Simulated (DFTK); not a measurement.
# TiAu (Pm-3m) in DFTK: reference runs

Reference runs on TiAu: the cell as given and a disturbed copy.

All numbers are computed with DFTK 0.8.2; they aren't measurements. Logs are shortened: lines on timing, memory, paths and dates and some standing lists are left out, and cuts for length are marked.

## (1) Starting point

The structure is cubic, space group Pm-3m (No. 221). Conventional cell: a = 3.254 Å, b = 3.254 Å, c = 3.254 Å, α = 90.00°, β = 90.00°, γ = 90.00°. Au (site symmetry m-3m) is surrounded by 8 Ti at 2.82 Å. Ti (site symmetry m-3m) is surrounded by 8 Au at 2.82 Å.

Measurements of this composition are mostly on another form, of space group No. 51.

## (2) Single point, PBEsol

run.jl reads:

```julia
using DFTK
using PseudoPotentialData
using Unitful, UnitfulAtomic
using LinearAlgebra, Printf
include("save.jl")
disable_threading()

# lattice vectors are the columns
lattice = austrip(1u"Å") * [         3.254            0.0            0.0;
                      0.0          3.254            0.0;
                      0.0            0.0          3.254]
symbols   = [:Au, :Ti]
positions = [[0.0, 0.0, 0.0],
             [0.5, 0.5, 0.5]]
pseudopotentials = PseudoFamily("dojo.nc.sr.pbesol.v0_4_1.standard.upf")
elements = Dict(s => ElementPsp(s, pseudopotentials) for s in unique(symbols))
atoms    = [elements[s] for s in symbols]

build_model(lattice, positions; symmetries=true) =
    model_DFT(lattice, atoms, positions;
              functionals=PBEsol(),
              temperature=austrip(0.05u"eV"),
              smearing=Smearing.FermiDirac(),
              symmetries)
Ecut  = 42.0  # hartree
kgrid = [8, 8, 8]
tol   = 1e-6
to_GPa = ustrip(uconvert(u"GPa", 1u"hartree/bohr^3"))

model = build_model(lattice, positions)
basis = PlaneWaveBasis(model; Ecut, kgrid)
display(basis)
scfres = self_consistent_field(basis;
                               tol,
                               nbandsalg=AdaptiveBands(model; n_bands_converge=20))
display(scfres.energies)
@printf "Fermi level: %.6f eV\n" ustrip(auconvert(u"eV", something(scfres.εF, NaN)))
forces = compute_forces_cart(scfres)
println("Forces (eV/Å)")
for (s, f) in zip(symbols, forces)
    @printf "%-3s %12.6f %12.6f %12.6f\n" s ustrip.(auconvert.(u"eV/Å", f))...
end
stress = compute_stresses_cart(scfres)
println("Stress (GPa)")
display(round.(stress * to_GPa; digits=4))
println("Levels at the first k-point (eV): ", round.(ustrip.(auconvert.(u"eV", scfres.eigenvalues[1][1:scfres.n_bands_converge])); digits=4))
save_scf!(scfres; forces, stress)
```

Potentials or basis: dojo.nc.sr.pbesol.v0_4_1.standard.upf (PBEsol).

Run with:

```console
$ julia --threads=1 run.jl  # save.jl only writes the numbers to a file and isn't shown; printed stress counts tension as positive; times include loading and compiling
```

The program printed:

```text
PlaneWaveBasis discretization:

    Ecut                 : 42.0 Ha
    fft_size             : (40, 40, 40), 64000 total points
    kgrid                : MonkhorstPack([8, 8, 8])
    num.   red. kpoints  : 512
    num. irred. kpoints  : 35

    Discretized Model(gga_x_pbe_sol+gga_c_pbe_sol, 3D):
        lattice (in Bohr)    : [6.14917   , 0         , 0         ]
                               [0         , 6.14917   , 0         ]
                               [0         , 0         , 6.14917   ]
        unit cell volume     : 232.51 Bohr³

        atoms                : AuTi
        pseudopot. family    : PseudoFamily("dojo.nc.sr.pbesol.v0_4_1.standard.upf")

        num. electrons       : 31
        spin polarization    : none
        temperature          : 0.0018375 Ha
        smearing             : DFTK.Smearing.FermiDirac()

        terms                : Kinetic()
                               AtomicLocal()
                               AtomicNonlocal()
                               Ewald(nothing)
                               PspCorrection()
                               Hartree()
                               Xc(gga_x_pbe_sol, gga_c_pbe_sol)
                               Entropy()
n     Energy            log10(ΔE)   log10(Δρ)   Diag   Δtime
---   ---------------   ---------   ---------   ----   ------
  1   -206.5168098874                   -0.50    5.7    13.3s
  2   -206.7244728660       -0.68       -0.95    1.9    6.16s
  3   -206.7475901057       -1.64       -1.55    2.3    6.52s
  4   -206.7476393146       -4.31       -1.72    1.0    4.60s
  5   -206.7478464105       -3.68       -2.05    1.6    5.81s
  6   -206.7478826681       -4.44       -2.27    1.4    5.36s
  7   -206.7478994292       -4.78       -2.88    2.1    4.74s
  8   -206.7479008291       -5.85       -3.45    2.1    5.01s
  9   -206.7479009508       -6.91       -3.94    2.3    6.26s
 10   -206.7479009542       -8.47       -4.39    1.9    5.68s
 11   -206.7479009560       -8.75       -4.91    1.9    5.92s
 12   -206.7479009561      -10.03       -5.76    2.1    5.66s
 13   -206.7479009561      -11.74       -6.38    3.2    5.64s
Energy breakdown (in Ha):
    Kinetic             65.6710327
    AtomicLocal         -141.8429092
    AtomicNonlocal      2.8964163
    Ewald               -146.2407429
    PspCorrection       6.2647526
    Hartree             40.2311228
    Xc                  -33.7263470
    Entropy             -0.0012264

    total               -206.747900956075
Fermi level: 11.766242 eV
Forces (eV/Å)
Au      0.000000    -0.000000     0.000000
Ti      0.000000     0.000000     0.000000
Stress (GPa)
3×3 StaticArraysCore.SMatrix{3, 3, Float64, 9} with indices SOneTo(3)×SOneTo(3):
 5.1222  0.0     0.0
 0.0     5.1222  0.0
 0.0     0.0     5.1222
Levels at the first k-point (eV): [-94.6733, -45.9336, -45.9336, -45.9336, -45.5102, -21.7947, -21.7947, -21.7947, 3.0348, 5.523, 5.523, 7.3942, 7.3942, 7.3942, 12.0188, 12.0188, 13.6965, 13.6965, 13.6965, 18.4126]
```

Wall time 2.5 min (1 thread of Intel Xeon Platinum 8375C at 2.90GHz (Ice Lake), shared host); peak memory 1.8 GiB.

Results:

| Item | Value |
| --- | --- |
| Free energy | -5625.8970 eV |
| Pressure | -5.1 GPa |
| Band gap on the k mesh | none (metal or under the smearing width) |

## (3) Single point, PBEsol (atoms moved at random, drawn with an rms of 0.05 Å)

run.jl: that of step 2 with these lines changed.

```diff
@@ -12,4 +12,4 @@
 symbols   = [:Au, :Ti]
-positions = [[0.0, 0.0, 0.0],
-             [0.5, 0.5, 0.5]]
+positions = [[0.004254, -0.013781, 0.007394],
+             [0.50773, 0.502898, 0.501756]]
 pseudopotentials = PseudoFamily("dojo.nc.sr.pbesol.v0_4_1.standard.upf")
```

Potentials or basis: dojo.nc.sr.pbesol.v0_4_1.standard.upf (PBEsol).

Run with:

```console
$ julia --threads=1 run.jl  # save.jl only writes the numbers to a file and isn't shown; printed stress counts tension as positive; times include loading and compiling
```

The program printed:

```text
PlaneWaveBasis discretization:

    Ecut                 : 42.0 Ha
    fft_size             : (40, 40, 40), 64000 total points
    kgrid                : MonkhorstPack([8, 8, 8])
    num.   red. kpoints  : 512
    num. irred. kpoints  : 512

    Discretized Model(gga_x_pbe_sol+gga_c_pbe_sol, 3D):
        lattice (in Bohr)    : [6.14917   , 0         , 0         ]
                               [0         , 6.14917   , 0         ]
                               [0         , 0         , 6.14917   ]
        unit cell volume     : 232.51 Bohr³

        atoms                : AuTi
        pseudopot. family    : PseudoFamily("dojo.nc.sr.pbesol.v0_4_1.standard.upf")

        num. electrons       : 31
        spin polarization    : none
        temperature          : 0.0018375 Ha
        smearing             : DFTK.Smearing.FermiDirac()

        terms                : Kinetic()
                               AtomicLocal()
                               AtomicNonlocal()
                               Ewald(nothing)
                               PspCorrection()
                               Hartree()
                               Xc(gga_x_pbe_sol, gga_c_pbe_sol)
                               Entropy()
n     Energy            log10(ΔE)   log10(Δρ)   Diag   Δtime
---   ---------------   ---------   ---------   ----   ------
  1   -206.5152592434                   -0.49    4.4     103s
  2   -206.7243921451       -0.68       -0.96    2.0    66.2s
  3   -206.7474512072       -1.64       -1.55    2.2    69.4s
  4   -206.7474970775       -4.34       -1.73    1.0    50.6s
  5   -206.7477016824       -3.69       -2.04    1.7    55.6s
  6   -206.7477386327       -4.43       -2.28    1.5    51.0s
  7   -206.7477545439       -4.80       -2.87    2.1    60.3s
  8   -206.7477560300       -5.83       -3.45    2.1    72.9s
  9   -206.7477561436       -6.94       -3.91    2.4    82.4s
 10   -206.7477561499       -8.20       -4.34    1.6    60.6s
 11   -206.7477561523       -8.62       -4.88    1.9    61.5s
 12   -206.7477561524       -9.94       -5.50    2.1    65.2s
 13   -206.7477561524      -11.15       -5.83    2.5    66.5s
 14   -206.7477561524      -12.11       -6.14    1.6    59.9s
Energy breakdown (in Ha):
    Kinetic             65.6722232
    AtomicLocal         -141.8915691
    AtomicNonlocal      2.8965937
    Ewald               -146.2157424
    PspCorrection       6.2647526
    Hartree             40.2540430
    Xc                  -33.7268340
    Entropy             -0.0012232

    total               -206.747756152444
Fermi level: 11.764611 eV
Forces (eV/Å)
Au      0.026909     0.125254    -0.043544
Ti     -0.026870    -0.125038     0.043473
Stress (GPa)
3×3 StaticArraysCore.SMatrix{3, 3, Float64, 9} with indices SOneTo(3)×SOneTo(3):
  4.9848  -0.0319  0.011
 -0.0319   4.9999  0.0516
  0.011    0.0516  4.9862
Levels at the first k-point (eV): [-94.6778, -45.9391, -45.9387, -45.9367, -45.5066, -21.7937, -21.7931, -21.7887, 3.0354, 5.5156, 5.5232, 7.3843, 7.3932, 7.3933, 12.0071, 12.0206, 13.6931, 13.6936, 13.7003, 18.4158]
```

It took 26 min on 1 thread of Intel Xeon at 2.70GHz, shared host; peak memory 7.5 GiB.

Results:

| Item | Value |
| --- | --- |
| Free energy | -5625.8930 eV |
| Pressure | -5.0 GPa |
| Largest force | 0.135 eV/Å |
| Band gap on the k mesh | none (metal or under the smearing width) |

Forces in eV/Å, atoms in the order of the input:
```
Au   0.027  0.125 -0.044
Ti  -0.027 -0.125  0.043
```

Stress tensor (GPa, compression positive):
```
-4.98  0.03 -0.01
 0.03 -5.00 -0.05
-0.01 -0.05 -4.99
```

Levels at points of the mesh, in eV from the Fermi level:
```tsv
k point	band 13	band 14	band 15	band 16	band 17	band 18	band 19	band 20
(0.00, 0.00, 0.00)	-4.37	-4.37	0.24	0.26	1.93	1.93	1.94	6.65
(-0.50, 0.00, 0.00)	-4.09	-3.92	-2.43	-0.80	0.23	0.24	1.42	2.56
(0.00, -0.50, 0.00)	-4.09	-3.93	-2.43	-0.80	0.23	0.23	1.41	2.57
(-0.50, -0.50, 0.00)	-3.34	-2.10	-0.38	-0.37	0.69	1.91	1.92	2.13
(0.00, 0.00, -0.50)	-4.09	-3.93	-2.43	-0.80	0.23	0.24	1.42	2.57
(-0.50, 0.00, -0.50)	-3.34	-2.11	-0.37	-0.37	0.68	1.91	1.91	2.13
(0.00, -0.50, -0.50)	-3.34	-2.10	-0.38	-0.37	0.70	1.91	1.92	2.13
(-0.50, -0.50, -0.50)	-3.30	-1.94	-1.94	-1.94	2.18	2.19	2.28	7.34
```
